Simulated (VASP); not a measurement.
# FeCo: convergence, relaxation of the cell

FeCo, Pm-3m (no. 221), 2 atoms in the cell. RPBE; PAW potentials Co, Fe (PBE set). VASP 6.6.1. The cell is changed on purpose: volume scaled by 1.03.

Wanted: cell volume within 0.2 %; lattice lengths within 0.1 %; shortest distances from each atom, periodic images included within 0.005 Å.

What the run is for: cell.

Caution: several EDIFFG values stop at the same step here, so the series hardly tests them.

The series start from Plane-wave cutoff (eV): 400; Smearing width (eV): 0.07; k-point mesh: 10 × 10 × 10; Relaxation passes: 2; Ionic threshold (EDIFFG): -0.005; Electronic threshold (eV): 1e-6; Precision mode (PREC): Accurate; Relaxation algorithm: IBRION=2 POTIM=0.5. Each series keeps the choices made before it, and each single choice may use up half of a tolerance. Times cover all steps of a run.

## Plane-wave cutoff (eV)

| Plane-wave cutoff (eV) | Cell volume (Å³) | Lattice lengths, largest deviation against the largest value | Shortest distances from each atom, periodic images included, largest deviation (Å) |
|---|---|---|---|
| 270 | 23.2 | 0.73 % | 0.0183 |
| 310 | 23.69 | 0.032 % | 0.0008 |
| 350 | 23.67 | 0.064 % | 0.0016 |
| 400 | 23.64 | 0.11 % | 0.0028 |
| 470 | 23.7 | 0.018 % | 0.0004 |
| 570 | 23.73 | 0.019 % | 0.0005 |
| 710 (reference) | 23.72 | 0 % | 0.0000 |

Chosen: 470, the loosest value from which every tighter one stays within half of the tolerance.

## Smearing width (eV)

| Smearing width (eV) | Cell volume (Å³) | Lattice lengths, largest deviation against the largest value | Shortest distances from each atom, periodic images included, largest deviation (Å) | Time (s) |
|---|---|---|---|---|
| 0.3 | 23.67 | 0.071 % | 0.0018 | 73 |
| 0.2 | 23.69 | 0.046 % | 0.0011 | 72 |
| 0.15 | 23.7 | 0.036 % | 0.0009 | 77 |
| 0.1 | 23.7 | 0.037 % | 0.0009 | 62 |
| 0.07 | 23.7 | 0.023 % | 0.0006 | 62 |
| 0.04 (reference) | 23.72 | 0 % | 0.0000 | 61 |

Chosen: 0.07.

These runs use the 10 × 10 × 10 mesh, and narrower widths need denser meshes.

## k-point mesh

| k-point mesh | Cell volume (Å³) | Lattice lengths, largest deviation against the largest value | Shortest distances from each atom, periodic images included, largest deviation (Å) | Time (s) |
|---|---|---|---|---|
| 4 × 4 × 4 | 24.02 | 0.48 % | 0.0120 | 18 |
| 5 × 5 × 5 | 23.54 | 0.19 % | 0.0047 | 28 |
| 7 × 7 × 7 | 23.62 | 0.079 % | 0.0020 | 34 |
| 8 × 8 × 8 | 23.72 | 0.067 % | 0.0017 | 54 |
| 10 × 10 × 10 | 23.7 | 0.04 % | 0.0010 | 62 |
| 13 × 13 × 13 (reference) | 23.68 | 0 % | 0.0000 | 98 |

Chosen: 13 × 13 × 13; the next looser run is off by more than half of the tolerance, so convergence isn't shown beyond this value.

## Relaxation passes

| Relaxation passes | Cell volume (Å³) | Lattice lengths, largest deviation against the largest value | Shortest distances from each atom, periodic images included, largest deviation (Å) | Time (s) |
|---|---|---|---|---|
| 1 | 23.67 | 0.011 % | 0.0003 | 64 |
| 2 | 23.68 | 0 % | 0.0000 | 98 |
| 3 (reference) | 23.68 | 0 % | 0.0000 | 117 |

Chosen: 1.

## Ionic threshold (EDIFFG)

| Ionic threshold (EDIFFG) | Cell volume (Å³) | Lattice lengths, largest deviation against the largest value | Shortest distances from each atom, periodic images included, largest deviation (Å) | Time (s) |
|---|---|---|---|---|
| -0.05 | 23.67 | 0.0097 % | 0.0003 | 63 |
| -0.02 | 23.67 | 0.0097 % | 0.0003 | 64 |
| -0.01 | 23.67 | 0.0097 % | 0.0003 | 64 |
| -0.005 | 23.67 | 0.0097 % | 0.0003 | 64 |
| -0.002 (reference) | 23.68 | 0 % | 0.0000 | 71 |

Chosen: -0.05.

The chosen run and the next tighter one took the same steps, so the threshold itself isn't tested here.

## Electronic threshold (eV)

| Electronic threshold (eV) | Cell volume (Å³) | Lattice lengths, largest deviation against the largest value | Shortest distances from each atom, periodic images included, largest deviation (Å) | Time (s) |
|---|---|---|---|---|
| 0.0001 | 23.68 | 0.01 % | 0.0003 | 50 |
| 1e-5 | 23.69 | 0.026 % | 0.0007 | 54 |
| 1e-6 | 23.67 | 0.0021 % | 0.0001 | 63 |
| 1e-7 (reference) | 23.67 | 0 % | 0.0000 | 69 |

Chosen: 0.0001.

## Precision mode (PREC)

| Precision mode (PREC) | Cell volume (Å³) | Lattice lengths, largest deviation against the largest value | Shortest distances from each atom, periodic images included, largest deviation (Å) | Time (s) |
|---|---|---|---|---|
| Normal | 23.68 | 0.00035 % | 0.0000 | 30 |
| Accurate (reference) | 23.68 | 0 % | 0.0000 | 50 |

Chosen: Normal.

## Relaxation algorithm

| Relaxation algorithm | Cell volume (Å³) | Lattice lengths, largest deviation against the largest value | Shortest distances from each atom, periodic images included, largest deviation (Å) | Time (s) |
|---|---|---|---|---|
| IBRION=2 POTIM=0.5 | 23.68 | 0 % | 0.0000 | 30 |
| IBRION=2 POTIM=0.2 | 23.72 | 0.066 % | 0.0016 | 25 |
| IBRION=1 POTIM=0.5 | 23.66 | 0.027 % | 0.0007 | 31 |
| IBRION=1 POTIM=0.2 | 23.72 | 0.066 % | 0.0016 | 23 |

Chosen: IBRION=2 POTIM=0.5; no other choice that stays within half of the tolerance saves 30 % of the time.

## All choices together

| Input | Cell volume (Å³) | Lattice lengths, largest deviation against the largest value | Shortest distances from each atom, periodic images included, largest deviation (Å) |
|---|---|---|---|
| the program's defaults (naive) | 23.06 | 0.89 % | 0.0221 |
| chosen settings | 23.68 | 0.0073 % | 0.0002 |
| reference settings throughout | 23.68 | 0 % | 0.0000 |

The chosen settings stay within the tolerance of the reference run, but the reference itself isn't shown to be converged in: k-point mesh.

Values of the reference run: Lattice lengths: 2.872, 2.872, 2.872 Å; Shortest distances from each atom, periodic images included: 2.487, 2.487, 2.487, 2.487, 2.487, 2.487, 2.487, 2.487 Å.

## The input

INCAR.step1:
```
SYSTEM = FeCo
GGA = RP
ISPIN = 2
MAGMOM = 2 3
LORBIT = 11
ISMEAR = 0
SIGMA = 0.07
LWAVE = .False.
LCHARG = .False.
NSW = 80
PREC = Normal
LASPH = .True.
LREAL = .False.
ALGO = Normal
EDIFF = 1E-4
NELM = 200
GGA_COMPAT = .False.
IBRION = 2
ISIF = 3
EDIFFG = -0.05
NELMIN = 4
ENCUT = 470
LMAXMIX = 4
KPAR = 2
POTIM = 0.5
```

INCAR.step2, as INCAR.step1 but for:
```
- NSW = 80
- IBRION = 2
- ISIF = 3
- EDIFFG = -0.05
- NELMIN = 4
- POTIM = 0.5
+ ISIF = 2
```

KPOINTS:
```
Automatic mesh
0
Gamma
  13 13 13
  0 0 0
```

POSCAR.step1:
```
FeCo
1.0
    2.8852889685      0.0000000000      0.0000000000
    0.0000000000      2.8852889685      0.0000000000
    0.0000000000      0.0000000000      2.8852889685
Co Fe
1 1
Direct
    0.0000000000      0.0000000000      0.0000000000
    0.5000000000      0.5000000000      0.5000000000
```

Commands (each step's output is kept before the next begins):
```
cat potpaw_PBE.64/Co/POTCAR potpaw_PBE.64/Fe/POTCAR > POTCAR
cp INCAR.step1 INCAR
cp POSCAR.step1 POSCAR
mpirun -np 2 vasp_std > vasp.out
cp CONTCAR POSCAR
cp INCAR.step2 INCAR
mpirun -np 2 vasp_std > vasp.out
```

Limits: The moments start parallel; another order may lie lower.

The chosen input took VASP 6.6.1 30 s on 2 cores (Intel Xeon Platinum 8259CL @ 2.50GHz (Skylake/Cascade Lake)), a shared host.
